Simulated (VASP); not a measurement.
# HfO₂: 2 changes to a working input (transport in the constant relaxation-time approximation)

HfO₂, Fm-3m (no. 225), 3 atoms in the cell. PBEsol, Boltzmann transport, constant relaxation time; PAW potentials Hf_pv, O (PBE set).

This input works:

INCAR:
```
SYSTEM = HfO2
ALGO = Normal
EDIFF = 1E-8
EFERMI = MIDGAP
ELPH_FERMI_NEDOS = 2001
ELPH_ISMEAR = -24
ELPH_MODE = TRANSPORT
ELPH_NBANDS = 19
ELPH_SCATTERING_APPROX = CRTA
ELPH_SELFEN_CARRIER_DEN = -5e19 -5e18 5e18 5e19
ELPH_SELFEN_TEMPS = 100 200 300 400 500
ENCUT = 520
GGA = PS
ISMEAR = 0
KPAR = 4
LASPH = .TRUE.
LCHARG = .FALSE.
LREAL = .FALSE.
LWAVE = .FALSE.
NELM = 100
PREC = Accurate
SIGMA = 0.01
TRANSPORT_NEDOS = 2001
TRANSPORT_RELAXATION_TIME = 1E-14
```

KPOINTS:
```
Automatic mesh
0
Gamma
  7 7 7
  0 0 0
```

KPOINTS_ELPH:
```
Automatic mesh
0
Gamma
  22 22 22
  0 0 0
```

POSCAR:
```
HfO2
1.0
    0.0000000000      2.5575000000      2.5575000000
    2.5575000000      0.0000000000      2.5575000000
    2.5575000000      2.5575000000      0.0000000000
Hf O
1 2
Direct
    0.0000000000      0.0000000000      0.0000000000
    0.7500000000      0.7500000000      0.7500000000
    0.2500000000      0.2500000000      0.2500000000
```

Commands:
```
cat potpaw_PBE.64/Hf_pv/POTCAR potpaw_PBE.64/O/POTCAR > POTCAR
mpirun -np 4 vasp_std > vasp.out
```

Change A:

```
- ELPH_SCATTERING_APPROX = CRTA
+ ELPH_SCATTERING_APPROX = SERTA
```

Change B:

Dense mesh (KPOINTS_ELPH): 22 × 22 × 22 becomes 3 × 3 × 3.

```
(KPOINTS_ELPH)
-  22 22 22
+  3 3 3
```

How does each of the changed runs end?

## Answer

- A: VASP stops with «Failed to open phelel_params.hdf5. Please check if the file is present in the current path». SERTA without the electron-phonon potential.
- B: The run ends normally, but its results are wrong: electron mobility at 300 K 6.84 in place of 26.39 cm^2/(V s); Seebeck coefficient under hole doping at 300 K 672.2 in place of 458.1 uV/K; hole mobility at 300 K 60.9 in place of 41.49 cm^2/(V s). Transport mesh far too coarse.

SERTA takes scattering from computed electron-phonon couplings, which an earlier supercell calculation has to supply.

The working inputs serve as the yardstick here. Their own meshes and cutoffs needn't be converged.

Cost: 4 timed runs behind this (inputs of 3 atoms; 1 unconverged or failed) lasted 9.7 s to 46 min of wall time each, on 4 MPI ranks of Intel Xeon Platinum 8375C (Ice Lake). Among them: PBEsol relaxation, 46 min. The hosts were shared with other jobs, which can slow a run.
